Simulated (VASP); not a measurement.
LaBi:

```
CELL_PARAMETERS angstrom
0.00000 3.28250 3.28250
3.28250 0.00000 3.28250
3.28250 3.28250 0.00000
ATOMIC_POSITIONS crystal
La 0.00000 0.00000 0.00000
Bi 0.50000 0.50000 0.50000
```

- Program: VASP 6.6.1
- Task: relaxation of cell and atoms
- Functional: PBE
- Potentials or basis: VASP PAW PBE potentials, release 64 (La, Bi_d)
- Cutoff: 600 eV
- k mesh: 12 × 12 × 12
- Occupations: gaussian, width 0.1 eV
- Spin: no spin polarisation

At the start: pressure 2.2 GPa; volume 35.37 Å³/atom.

Q: How do energy, volume and symmetry change on relaxing?

A: Over 5 steps the energy falls by 9.8 meV/atom and the volume is 36.87 Å³/atom (+4.2 %); space group Fm-3m (No. 225, to 0.05 Å).

Step by step:
| step | energy change (eV) | largest force (eV/Å) | pressure (GPa) | volume (Å³) |
| --- | --- | --- | --- | --- |
| 1 | 0.0000 | 0.0000 | 2.16 | 70.74 |
| 2 | -0.0119 | 0.0000 | -1.20 | 75.73 |
| 3 | -0.0195 | 0.0000 | 0.02 | 73.74 |
| 4 | -0.0195 | 0.0000 | -0.03 | 73.80 |
| 5 | -0.0195 | 0.0000 | 0.00 | 73.73 |

Final structure:
```
La Bi
1.0
     0.00000    3.32817    3.32817
     3.32817    0.00000    3.32817
     3.32817    3.32817    0.00000
La Bi
1 1
Direct
  0.00000 0.00000 0.00000
  0.50000 0.50000 0.50000
```

The PBE cell relaxation behind this (2 atoms in its input) needed 21 min of wall time on one MPI rank of Intel Xeon Platinum 8488C (Sapphire Rapids). The command was `mpirun -np 1 vasp_std > vasp.out`. The host was shared, so the time is rough.
